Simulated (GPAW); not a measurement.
A calculation with GPAW 26.7.0 of SnS2 (Berndtite-2T) (native input, Cartesian positions):

File run.py:

```python
from ase.io import read
from gpaw import PW
from gpaw.dft import DFT

atoms = read('SnS2.xyz')

dft = DFT(atoms,
          mode=PW(600),
          xc='PBE',
          kpts={'size': (8, 8, 5), 'gamma': True},
          occupations={'name': 'fermi-dirac', 'width': 0.05},
          nbands=24,
          convergence={'density': 1e-05, 'energy': 1e-05},
          maxiter=150,
          txt='gpaw.txt')
print(f'Energy: {dft.calculate_energy():.6f} eV')
print('Forces (eV/A):')
print(dft.calculate_forces().round(4))
print('Stress (eV/A^3):', dft.calculate_stress().round(6))
dft.write_gpw_file('gs.gpw')
```

Contents of SnS2.xyz:

```xyz
3
Lattice="3.6390000000 0.0000000000 0.0000000000 -1.8195000000 3.1514664444 0.0000000000 0.0000000000 0.0000000000 5.8680000000" Properties=species:S:1:pos:R:3 pbc="T T T"
Sn     0.0000000000      0.0000000000      0.0000000000
S      1.8195000002      1.0504888147      4.4010000000
S     -0.0000000002      2.1009776297      1.4670000000
```

Potentials or basis: GPAW PAW data sets (gpaw-data 1.2.1), pw.

Run with:

```console
$ OMP_NUM_THREADS=1 python run.py
```

Question: Write the same calculation in another form: ASE script, structure typed inline.

Answer: As run:

Contents of run.py:

```python
from ase import Atoms
from ase.dft.bandgap import bandgap
from ase.io import write
from ase.units import Bohr, GPa
from gpaw import GPAW, PW
from gpaw.elf import elf_from_dft_calculation

atoms = Atoms(['Sn', 'S', 'S'],
              cell=[[3.639, 0.0, 0.0],
                    [-1.8195, 3.1514664444, 0.0],
                    [0.0, 0.0, 5.868]],
              scaled_positions=[[0.0, 0.0, 0.0],
                                [0.6666666667, 0.3333333333, 0.75],
                                [0.3333333333, 0.6666666667, 0.25]],
              pbc=True)

calc = GPAW(mode=PW(600),
            xc='PBE',
            kpts={'size': (8, 8, 5), 'gamma': True},
            occupations={'name': 'fermi-dirac', 'width': 0.05},
            nbands=24,
            convergence={'density': 1e-05, 'energy': 1e-05},
            maxiter=150,
            txt='gpaw.txt')
atoms.calc = calc
energy = atoms.get_potential_energy()
forces = atoms.get_forces()
stress = atoms.get_stress()
calc.write('gs.gpw')
write('result.traj', atoms)
print(f'Energy: {energy:.6f} eV')
print('Forces (eV/A):')
print(forces.round(4))
print('Stress (GPa):', (stress / GPa).round(3))
print('Fermi level:', round(calc.get_fermi_level(), 4), 'eV')
print(f'Gap: {bandgap(calc)[0]:.4f} eV, direct: {bandgap(calc, direct=True)[0]:.4f} eV')

# fields on the real-space grid
write('density.cube', atoms, data=calc.get_pseudo_density() * Bohr**3)
write('potential.cube', atoms, data=calc.get_electrostatic_potential())
write('elf.cube', atoms, data=elf_from_dft_calculation(calc).data)
```

Potentials or basis: GPAW PAW data sets (gpaw-data 1.2.1), pw.

Run with:

```console
$ OMP_NUM_THREADS=1 python run.py
```

Both were run:

|  | native input, Cartesian positions | ASE script, structure typed inline |
| --- | --- | --- |
| Pressure | 4.0 GPa | 4.0 GPa |
| Largest force | 0.216 eV/Å | 0.216 eV/Å |
| Band gap on the k mesh | 1.47 eV, indirect (least direct gap 1.96 eV) | 1.47 eV, indirect (least direct gap 1.96 eV) |

Keys that steer only the numerical path or the files written may differ.

Caveat: spin-orbit coupling is left out, which moves the levels of the heavy elements; an odd mesh through Γ misses points on the zone boundary, where band edges often lie; this functional lacks dispersion, which binds the layers, so the pressure and a relaxed spacing across them are unreliable.

Timing: of two timed runs behind this (PBE single point; inputs of 3 atoms), the shorter needed 22 s of wall time and the longer 34 s, on one thread of AMD EPYC 7R13 (Zen 3) or Intel Xeon 6975P-C (Granite Rapids). The hosts were shared, so the times are rough.
